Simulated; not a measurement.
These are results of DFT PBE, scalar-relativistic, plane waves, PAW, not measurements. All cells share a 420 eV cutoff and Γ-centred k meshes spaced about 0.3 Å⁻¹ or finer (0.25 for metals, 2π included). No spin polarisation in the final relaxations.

These are static total energies at zero pressure. All come from trial cells, and lower structures may exist.

Problem. Which of these relaxed structures of NaGa4 is the lowest in energy?
A.

```cif
data_structure
_symmetry_space_group_name_H-M 'I4/mmm'
_symmetry_Int_Tables_number 139
_cell_length_a 4.2823
_cell_length_b 4.2823
_cell_length_c 11.3141
_cell_angle_alpha 90.000
_cell_angle_beta 90.000
_cell_angle_gamma 90.000
_cell_volume 207.48
loop_
_atom_site_label
_atom_site_type_symbol
_atom_site_symmetry_multiplicity
_atom_site_Wyckoff_symbol
_atom_site_fract_x
_atom_site_fract_y
_atom_site_fract_z
_atom_site_occupancy
Na1 Na 2 a 0.00000 0.00000 0.00000 1
Ga1 Ga 4 d 0.00000 0.50000 0.25000 1
Ga2 Ga 4 e 0.00000 0.00000 0.38900 1
```

B.

```cif
data_structure
_symmetry_space_group_name_H-M 'P4/mmm'
_symmetry_Int_Tables_number 123
_cell_length_a 3.0250
_cell_length_b 3.0250
_cell_length_c 11.1093
_cell_angle_alpha 90.000
_cell_angle_beta 90.000
_cell_angle_gamma 90.000
_cell_volume 101.65
loop_
_atom_site_label
_atom_site_type_symbol
_atom_site_symmetry_multiplicity
_atom_site_Wyckoff_symbol
_atom_site_fract_x
_atom_site_fract_y
_atom_site_fract_z
_atom_site_occupancy
Na1 Na 1 a 0.00000 0.00000 0.00000 1
Ga1 Ga 2 h 0.50000 0.50000 0.78489 1
Ga2 Ga 2 g 0.00000 0.00000 0.38443 1
```

C.

```cif
data_structure
_symmetry_space_group_name_H-M 'P4/mmm'
_symmetry_Int_Tables_number 123
_cell_length_a 6.0524
_cell_length_b 6.0524
_cell_length_c 3.0365
_cell_angle_alpha 90.000
_cell_angle_beta 90.000
_cell_angle_gamma 90.000
_cell_volume 111.23
loop_
_atom_site_label
_atom_site_type_symbol
_atom_site_symmetry_multiplicity
_atom_site_Wyckoff_symbol
_atom_site_fract_x
_atom_site_fract_y
_atom_site_fract_z
_atom_site_occupancy
Na1 Na 1 c 0.50000 0.50000 0.00000 1
Ga1 Ga 4 m 0.29618 0.00000 0.50000 1
```

Solution. A. It has space group I4/mmm (No. 139); the next, B, with space group P4/mmm (No. 123), lies 109 meV/atom higher. Counting all near atoms (those within 1.25 times the shortest distance at each site; a plus sign parts nearer from farther groups; a slash parts the counts of unlike sites), the lowest has Na 16, Ga 5/4+4 and the next has Na 12, Ga 1+8/12.

Cells relaxed within their symmetry can be saddle points. The I4/mmm cell has the structure into which a cell as deposited in COD relaxes. Some candidate types were left out of the draw beforehand, so a known form may be missing.

Run times: 8 of the runs behind this (PBE cell relaxation; inputs of 5 atoms) took 20 s to 1.7 min of wall time each (median 63 s), on one thread of Intel Xeon at 2.7 GHz. Launch command: `dft run input.yaml --threads 1 --pin off --max-ram 2560MiB --backend cpu --events-out ev --progress --plain --runs-dir out`. The hosts were shared, so the times are rough. The program was a development build.
